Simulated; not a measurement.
**Spin–orbit splittings in MgTl**

```
CELL_PARAMETERS angstrom
3.63500 0.00000 0.00000
0.00000 3.63500 0.00000
0.00000 0.00000 3.63500
ATOMIC_POSITIONS crystal
Mg 0.00000 0.00000 0.00000
Tl 0.50000 0.50000 0.50000
```

Atoms are numbered in the order listed.

The cell is COD entry 1523145, as deposited and not checked against the literature; nothing was relaxed. It is an old determination, and later ones may differ.

Levels of theory: DFT, PBE, all-electron LAPW, scalar-relativistic; DFT, PBE, all-electron LAPW, Dirac equation with spin-orbit coupling.

Settings: a Γ-centred 9×9×9 k mesh, Fermi–Dirac smearing of 0.05 eV, basis error target 0.5 meV/atom, no spin polarisation.

Levels between -8 and 1 eV, each run counted from its own valence-band top where it has a gap, else its Fermi level. Scalar levels are listed once for both spins; with the coupling every spinor state is counted. Levels near the edges of the range can cross them.

Q: At R (0.500, 0.500, 0.500) the scalar-relativistic levels are -3.67, -0.31 (×3). What are they with spin–orbit coupling?

A: -3.55 (×2), -1.17 (×2), 0.13 (×4).

Q: At M (0.500, 0.500, 0.000) the scalar-relativistic levels are -5.49, -2.62 (×2), -0.34. What are they with spin–orbit coupling?

A: -5.37 (×2), -2.91 (×2), -2.32 (×2), -0.26 (×2).

Of two timed runs behind this (inputs of 2 atoms), the shorter needed 13 s of wall time and the longer 1.7 min, on one thread of Arm Neoverse V1 (where recorded). Launch command of the longer: `dft run input.yaml --threads 1 --pin off --max-ram 2048MiB --backend cpu --events-out ev --progress --plain --runs-dir out`. Some hosts were shared, and the program was a development build.
